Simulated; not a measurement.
**NbIr3 under changes of volume**

One of the cells (14.750 Å³/atom); the others are scaled copies at fixed shape and fractional positions:

```
Ir Nb
1.0
     3.89300    0.00000    0.00000
     0.00000    3.89300    0.00000
     0.00000    0.00000    3.89300
Ir Nb
3 1
Direct
  0.50000 0.50000 0.00000
  0.50000 0.00000 0.50000
  0.00000 0.50000 0.50000
  0.00000 0.00000 0.00000
```

| Item | Value |
| --- | --- |
| Program | unnamed code |
| Functional | PBE |
| Potentials or basis | built-in PAW |
| Cutoff | 420 eV (not typed: the program's choice for these potentials) |
| k mesh | 7 × 7 × 7 |
| Occupations | fermi-dirac, width 0.05 eV |
| Spin | no spin polarisation |

```tsv
volume (Å³/atom)	energy over the lowest point (meV/atom)	pressure (GPa)
13.865	111.77	32.1
14.160	61.34	22.9
14.455	?	?
14.750	7.08	7.2
15.045	0.00	0.6
15.340	4.40	-5.2
15.635	19.01	-10.5
```

Task: What does the run at 14.455 Å³/atom give?

Result: Energy over the lowest point 27.01 meV/atom; pressure 14.6 GPa.

Worked out: A Birch-Murnaghan fit of order 3 (a polynomial in V^(-2/3)) to the other rows has its minimum at 15.07 Å³/atom with B0 = V·E''(V) = 314 GPa and B' = 4.8. It gives 27.02 meV/atom at 14.455 Å³/atom, against the run's 27.01, and -dE/dV = 14.6 GPa, against 14.6.

Energies are extrapolated to zero smearing.

Timing: 7 timed runs behind this (PBE single point; inputs of 4 atoms) took 1.2 to 1.7 s of wall time each (median 1.3 s), on 2 threads of Arm Neoverse V1. Launch command: `dft run input.yaml --threads 2 --pin off --max-ram 5120MiB --backend cpu --events-out ev --progress --plain --runs-dir out`. The hosts were shared with other jobs. The program was a development build.
